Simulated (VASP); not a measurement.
# MgSe (Fm-3m) in VASP: evGW quasiparticle levels with PBE

Aim: the evGW quasiparticle levels of MgSe with PBE.

All numbers are computed with VASP 6.6.1; they aren't measurements. Logs are shortened: lines on timing, memory, paths and dates and some standing lists are left out, and cuts for length are marked.

## 1. The structure

Symmetry: Fm-3m, No. 225, cubic system. Conventional cell: a = 5.451 Å, b = 5.451 Å, c = 5.451 Å, α = 90.00°, β = 90.00°, γ = 90.00°. Se (site symmetry m-3m) has 6 Mg at 2.73 Å as nearest neighbours. Mg (site symmetry m-3m) is surrounded by 6 Se at 2.73 Å.

## 2. EvGW quasiparticle levels, PBE

POSCAR

```
MgSe
1.0
    0.0000000000      2.7255000000      2.7255000000
    2.7255000000      0.0000000000      2.7255000000
    2.7255000000      2.7255000000      0.0000000000
Se Mg
1 1
Direct
    0.5000000000      0.5000000000      0.5000000000
    0.0000000000      0.0000000000      0.0000000000
```

INCAR.step1

```
PREC = Accurate
ENCUT = 500
EDIFF = 1E-8
ISMEAR = 0
SIGMA = 0.01
LREAL = F
LASPH = T
NELM = 60
ALGO = Normal
LWAVE = T
LCHARG = F
GGA = PE
```

INCAR.step2

```
PREC = Accurate
ENCUT = 500
EDIFF = 1E-8
ISMEAR = 0
SIGMA = 0.01
LREAL = F
LASPH = T
NELM = 1
ALGO = Exact
LWAVE = T
LCHARG = F
GGA = PE
NBANDS = 172
LOPTICS = T
ISTART = 1
```

INCAR.step3

```
PREC = Accurate
ENCUT = 500
EDIFF = 1E-8
ISMEAR = 0
SIGMA = 0.01
LREAL = F
LASPH = T
ALGO = EVGW
LWAVE = F
LCHARG = F
GGA = PE
NELMGW = 4
NBANDS = 172
ENCUTGW = 150
NOMEGA = 64
PRECFOCK = Fast
ISTART = 1
NBANDSGW = 12
```

KPOINTS

```
Automatic mesh
0
Gamma
  4 4 4
```

Potentials or basis: VASP PAW PBE potentials, release 64 (Se_GW, Mg_GW).

Launch:

```bash
> cat potpaw_PBE.64/Se_GW/POTCAR potpaw_PBE.64/Mg_GW/POTCAR > POTCAR
> cp INCAR.step1 INCAR
> mpirun -np 1 vasp_std > vasp.out
> cp INCAR.step2 INCAR
> mpirun -np 1 vasp_std > vasp.out
> cp INCAR.step3 INCAR
> mpirun -np 1 vasp_std > vasp.out
```

OUTCAR:

```text
PREC = Accurate
   ENCUT = 500
   EDIFF = 1E-8
   ISMEAR = 0
   LREAL = F
   LASPH = T
   GGA = PE
   NELMGW = 4
   ENCUTGW = 150
   PRECFOCK = Fast
   ISTART = 1

 ion  position               nearest neighbor table
   1  0.500  0.500  0.500-
   2  0.000  0.000  0.000-

  LATTYP: Found a face centered cubic cell.
 ALAT       =     5.4510000000

  Lattice vectors:

 A1 = (   0.0000000000,   2.7255000000,   2.7255000000)
 A2 = (   2.7255000000,   0.0000000000,   2.7255000000)
 A3 = (   2.7255000000,   2.7255000000,   0.0000000000)

Analysis of symmetry for initial positions (statically):
=====================================================================
 Subroutine PRICEL returns:
 Original cell was already a primitive cell.

 Routine SETGRP: Setting up the symmetry group for a
 face centered cubic supercell.

 Subroutine GETGRP returns: Found 48 space group operations
 (whereof 48 operations were pure point group operations)
 out of a pool of 48 trial point group operations.

The static configuration has the point symmetry O_h .

Analysis of symmetry for dynamics (positions and initial velocities):
=====================================================================
 Subroutine PRICEL returns:
 Original cell was already a primitive cell.

 Routine SETGRP: Setting up the symmetry group for a
 face centered cubic supercell.

 Subroutine GETGRP returns: Found 48 space group operations
 (whereof 48 operations were pure point group operations)
 out of a pool of 48 trial point group operations.

The dynamic configuration has the point symmetry O_h .

 Subroutine INISYM returns: Found 48 space group operations
 (whereof 48 operations are pure point group operations),
 and found     1 'primitive' translations

----------------------------------------------------------------------------------------

                                     Primitive cell

  volume of cell :      40.4919

  direct lattice vectors                    reciprocal lattice vectors
     0.000000000  2.725500000  2.725500000    -0.183452578  0.183452578  0.183452578
     2.725500000  0.000000000  2.725500000     0.183452578 -0.183452578  0.183452578
     2.725500000  2.725500000  0.000000000     0.183452578  0.183452578 -0.183452578

  length of vectors
     3.854439064  3.854439064  3.854439064     0.317749185  0.317749185  0.317749185

  position of ions in fractional coordinates (direct lattice)
     0.500000000  0.500000000  0.500000000
     0.000000000  0.000000000  0.000000000

  ion indices of the primitive-cell ions
   primitive index   ion index
                 1           1
                 2           2

----------------------------------------------------------------------------------------

 KPOINTS: Automatic mesh

Automatic generation of k-mesh.
 Grid dimensions read from file:
 generate k-points for:    4    4    4

 Generating k-lattice:

  Cartesian coordinates                     Fractional coordinates (reciprocal lattice)
    -0.045863144  0.045863144  0.045863144     0.250000000  0.000000000  0.000000000
     0.045863144 -0.045863144  0.045863144     0.000000000  0.250000000  0.000000000
     0.045863144  0.045863144 -0.045863144     0.000000000  0.000000000  0.250000000

  Length of vectors
     0.079437296  0.079437296  0.079437296

  Shift w.r.t. Gamma in fractional coordinates (k-lattice)
     0.000000000  0.000000000  0.000000000

 Subroutine IBZKPT returns following result:
 ===========================================

 Found      8 irreducible k-points:

 Following reciprocal coordinates:
            Coordinates               Weight
  0.000000  0.000000  0.000000      1.000000
  0.250000  0.000000  0.000000      8.000000
  0.500000  0.000000  0.000000      4.000000
  0.250000  0.250000  0.000000      6.000000
  0.500000  0.250000  0.000000     24.000000
 -0.250000  0.250000  0.000000     12.000000
  0.500000  0.500000  0.000000      3.000000
 -0.250000  0.500000  0.250000      6.000000
   k-points           NKPTS =      8   k-points in BZ     NKDIM =     64   number of bands    NBANDS=    172
   number of dos      NEDOS =    301   number of ions     NIONS =      2
   total plane-waves  NPLWV =  21952
   dimension x,y,z NGX =    28 NGY =   28 NGZ =   28
   dimension x,y,z NGXF=    56 NGYF=   56 NGZF=   56
   ions per type =               1   1
   NGX,Y,Z   is equivalent  to a cutoff of  12.08, 12.08, 12.08 a.u.
   NGXF,Y,Z  is equivalent  to a cutoff of  24.15, 24.15, 24.15 a.u.
 SYSTEM =  unknown system
   PREC   = accura    normal or accurate (medium, high low for compatibility)
   ISTART =      1    job   : 0-new  1-cont  2-samecut
   ICHARG =      0    charge: 1-file 2-atom 10-const
   ISPIN  =      1    spin polarized calculation?
   LNONCOLLINEAR =      F non collinear calculations
   LSORBIT =      F    spin-orbit coupling
   LASPH  =      T    aspherical Exc in radial PAW
   ENCUT  =  500.0 eV  36.75 Ry    6.06 a.u.   7.03  7.03  7.03*2*pi/ulx,y,z
   NELM   =     60;   NELMIN=  2; NELMDL=  0     # of ELM steps
   EDIFF  = 0.1E-07   stopping-criterion for ELM
   LREAL  =      F    real-space projection
   EDIFFG = 0.1E-06   stopping-criterion for IOM
   NSW    =      0    number of steps for IOM
   IBRION =     -1    ionic relax: 0-MD 1-quasi-New 2-CG
   NFREE  =      0    steps in history (QN), initial steepest desc. (CG)
   ISIF   =      0    stress and relaxation
   ISYM   =      3    0-nonsym 1-usesym 2-fastsym
   POTIM  = 0.5000    time-step for ionic-motion
   TEBEG  =    0.0;   TEEND  =   0.0 temperature during run
   PSTRESS=    0.0 pullay stress
   NELECT =       8.0000    total number of electrons
   NUPDOWN=      -1.0000    fix difference up-down
   EMIN   =  10.00;   EMAX   =-10.00  energy-range for DOS
   EFERMI =   0.00;   METHOD = LEGACY
   ISMEAR =     0;   SIGMA  =   0.01  broadening in eV -4-tet -1-fermi 0-gaus
   EFERMI_NEDOS =   21; number of points for ismear=-14 and -15
   IALGO  =     38    algorithm
   IMIX   =      4    mixing-type and parameters
     AMIX     =   0.40;   BMIX     =  1.00
     AMIX_MAG =   1.60;   BMIX_MAG =  1.00
  volume/ion in A,a.u.               =      20.25       136.63
  Fermi-wavevector in a.u.,A,eV,Ry     =   0.953488  1.801831 12.369596  0.909140
  Thomas-Fermi vector in A             =   2.082148
   LORBIT       =      0    0 simple, 1 ext, 2 COOP (PROOUT), +10 PAW based schemes
   GGA     = PE    functional components
   LHFCALC =     T    Hartree Fock is set to
   PRECFOCK=fast      Normal, Fast or Accurate (Low or Medium for compatibility)
   ENCUT4O =  -1.0   cutoff for four orbital integrals eV
   NKREDX  =     1    reduce k-point grid by
   NKREDY  =     1    reduce k-point grid by
   NKREDZ  =     1    reduce k-point grid by
   AEXX    =    1.0000 exact exchange contribution
   HFSCREEN=    0.0000 screening length (either q_TF or 0.3 A-1)
   HFSCREENC=   0.0000 screening length for correlation (either q_TF or 0.3 A-1)
   ENCUTFOCK=  -1.0 apply spherical cutoff to Coloumb kernel
   IVDW    =     0    specifies the selected vdW correction
   LEPSILON=     F    determine dielectric tensor
   LRPA    =     F    only Hartree local field effects (RPA)
   LRPAFORCE           =     F    calculate RPA forces
   ENCUTGW             = 150.0    cutoff for response function in eV
   ENCUTGWSOFT         = 120.0    soft cutoff for Coulomb kernel in GW response function in eV
   ENCUTLF             =  -1.0    cutoff for local field effects
   NELMGW              =     4    number of iterations in solving QP/BSE equation
   NELMHF              =     1    number of iterations in the inner HF iteration
   NKREDLFX            =     1    NKREDLFY  =   1   NKREDLFZ  =   1
 non-spin polarized calculation
 Gauss-broadening in eV      SIGMA  =   0.01
  energy-cutoff  :      500.00
  volume of cell :       40.49
 maximum number of plane-waves:      1056
  NGX = 16; NGY = 16; NGZ = 16
   NGX = 13   NGY = 13   NGZ = 13
 maximum number of plane-waves:       176

 QP shifts <psi_nk| G(iteration)W_0 |psi_nk>: iteration 1
 for sc-GW calculations column KS-energies equals QP-energies in previous step
 and V_xc(KS)=  KS-energies - (<T + V_ion + V_H > + <T+V_H+V_ion>^1  + <V_x>^1)

 k-point   1 :       0.0000    0.0000    0.0000
  band No.  KS-energies  QP-energies   sigma(KS)   V_xc(KS)     V^pw_x(r,r')   Z            occupation Imag(sigma)

      1      -9.6814     -10.5142     -13.2467     -12.0302     -19.7030       0.6846       2.0000       1.3042
      2       3.2625       2.3700     -13.3123     -12.1560     -14.8094       0.7719       2.0000       0.0545
      3       3.2625       2.3700     -13.3123     -12.1560     -14.8094       0.7719       2.0000       0.0545
      4       3.2625       2.3700     -13.3123     -12.1560     -14.8094       0.7719       2.0000       0.0545
      5       5.8299       6.3292      -8.8844      -9.5157      -5.0626       0.7910       0.0000      -0.0551
      6      10.6510      10.8948      -8.2618      -8.5744      -3.8109       0.7799       0.0000      -0.0926
      7      10.6510      10.8948      -8.2618      -8.5744      -3.8109       0.7799       0.0000      -0.0926
      8      10.6510      10.8948      -8.2618      -8.5744      -3.8109       0.7799       0.0000      -0.0926
      9      13.2091      13.5543      -8.9693      -9.4223      -4.0460       0.7621       0.0000      -0.1669
     10      13.2091      13.5543      -8.9693      -9.4223      -4.0460       0.7621       0.0000      -0.1669
     11      14.2226      14.1521      -7.2535      -7.1598      -1.8425       0.7512       0.0000      -0.2531
     12      14.4432      14.7803      -7.8696      -8.3298      -2.1659       0.7326       0.0000      -0.3292

 k-point   2 :       0.2500    0.0000    0.0000
  band No.  KS-energies  QP-energies   sigma(KS)   V_xc(KS)     V^pw_x(r,r')   Z            occupation Imag(sigma)
[... 487 lines left out ...]
      1      -9.3908      -9.4433     -14.2828       4.8209     -20.0218       0.7376       2.0000       0.7525
      2      -1.5444      -1.5734     -11.9076      10.3260     -14.1583       0.7801       2.0000       0.0620
      3      -1.5444      -1.5734     -11.9076      10.3260     -14.1583       0.7801       2.0000       0.0620
      4      -0.5909      -0.6140     -11.7752      11.1551     -13.6278       0.7912       2.0000       0.0497
      5       8.3318       8.3465      -9.2677      17.6178      -5.4318       0.8077       0.0000      -0.0516
      6      10.8291      10.8512      -8.0897      18.9465      -3.5601       0.7983       0.0000      -0.0794
      7      11.2468      11.2669      -8.7217      19.9934      -4.2985       0.8042       0.0000      -0.0728
      8      11.2468      11.2669      -8.7217      19.9934      -4.2985       0.8042       0.0000      -0.0728
      9      16.9783      17.0146      -8.6642      25.6904      -2.8867       0.7568       0.0000      -0.3049
     10      16.9783      17.0146      -8.6642      25.6904      -2.8867       0.7568       0.0000      -0.3049
     11      18.6952      18.7238      -9.0194      27.7514      -3.2918       0.7776       0.0000      -0.3753
     12      20.0607      20.0863      -9.8596      29.9537      -3.9860       0.7689       0.0000      -0.3972
```

Wall time 6.6 min (1 thread of Intel Xeon Platinum 8259CL at 2.50GHz (Skylake/Cascade Lake), shared host); peak memory 0.4 GiB.

Results:

| Property | Result |
| --- | --- |
| Band gap on the k mesh, mean-field level | 1.77 eV, indirect (least direct gap 2.57 eV) |
| Quasiparticle gap | 3.49 eV |
| Least direct quasiparticle gap | 4.45 eV |

Quasiparticle gap after each update of the energies (eV): 3.02, 3.36, 3.46, 3.49

Caveat: the k mesh is coarse (spacing up to 0.50 Å⁻¹), so the values aren't converged; bands, screening cutoff and mesh are small and nothing is extrapolated, so the quasiparticle values aren't converged.
